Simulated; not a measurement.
A surface is cut from this relaxed crystal of TaAs:

```cif
data_structure
_symmetry_space_group_name_H-M 'I4_1md'
_symmetry_Int_Tables_number 109
_cell_length_a 3.4287
_cell_length_b 3.4287
_cell_length_c 11.5823
_cell_angle_alpha 90.000
_cell_angle_beta 90.000
_cell_angle_gamma 90.000
_cell_volume 136.16
loop_
_atom_site_label
_atom_site_type_symbol
_atom_site_symmetry_multiplicity
_atom_site_Wyckoff_symbol
_atom_site_fract_x
_atom_site_fract_y
_atom_site_fract_z
_atom_site_occupancy
Ta1 Ta 4 a 0.00000 0.50000 0.75031 1
As1 As 4 a 0.50000 0.00000 0.83229 1
```

Miller indices refer to the conventional cell of I4_1md (No. 109), a = 3.429 Å, b = 3.429 Å, c = 11.582 Å, α = 90.00°, β = 90.00°, γ = 90.00°.

The (001) slab of 8 planes, 9.6 Å thick with 15 Å of vacuum as cut; outer planes As (top) and Ta (bottom).

Theory: DFT PBEsol, scalar-relativistic, plane waves, PAW. Settings: cutoff 420 eV, Γ-centred mesh 10×10×1 on the computed 8-atom cell, Gaussian smearing of 0.10 eV; no spin polarisation. The cell repeats along c with a dipole correction in the vacuum.

Results for the relaxed slab:

| Item | Value |
| --- | --- |
| Surface energy (mean of both faces) | 2.41 J/m² |
| Work function | 5.18 eV (top), 4.37 eV (bottom) |
| Dipole of the slab along +c, per cell | -0.05 e·Å |

Relaxation lowers the energy by 0.056 J/m² a face; the largest move is 0.099 Å.

| plane (bottom to top) | atoms | spacing to next, bulk (Å) | relaxed (Å) | change (%) |
| --- | --- | --- | --- | --- |
| 1 | Ta | 0.949 | 0.792 | -16.6 |
| 2 | As | 1.946 | 1.970 | +1.2 |
| 3 | Ta | 0.949 | 0.962 | +1.3 |
| 4 | As | 1.946 | 1.938 | -0.4 |
| 5 | Ta | 0.949 | 0.974 | +2.6 |
| 6 | As | 1.946 | 1.946 | 0.0 |
| 7 | Ta | 0.949 | 1.015 | +6.9 |
| 8 | As |  |  |  |

Spin-orbit coupling is left out, which matters for the bands of heavy elements. Gaps are read on the k points sampled, so a band crossing between them can be missed.

Wall time of the runs, where recorded: PBEsol single point (2 runs, 4 to 8 atoms), 30 to 65 s each; PBEsol relaxation (8 atoms), 7.6 min. They ran on one thread of Intel Xeon Platinum 8259CL (Skylake/Cascade Lake). Launch command: `dft run input.yaml --threads 1 --pin off --max-ram 2560MiB --backend cpu --events-out ev --progress --plain --runs-dir out`. The times give a sense of scale, and aren't a controlled comparison. The hosts were shared, and the program was a development build.
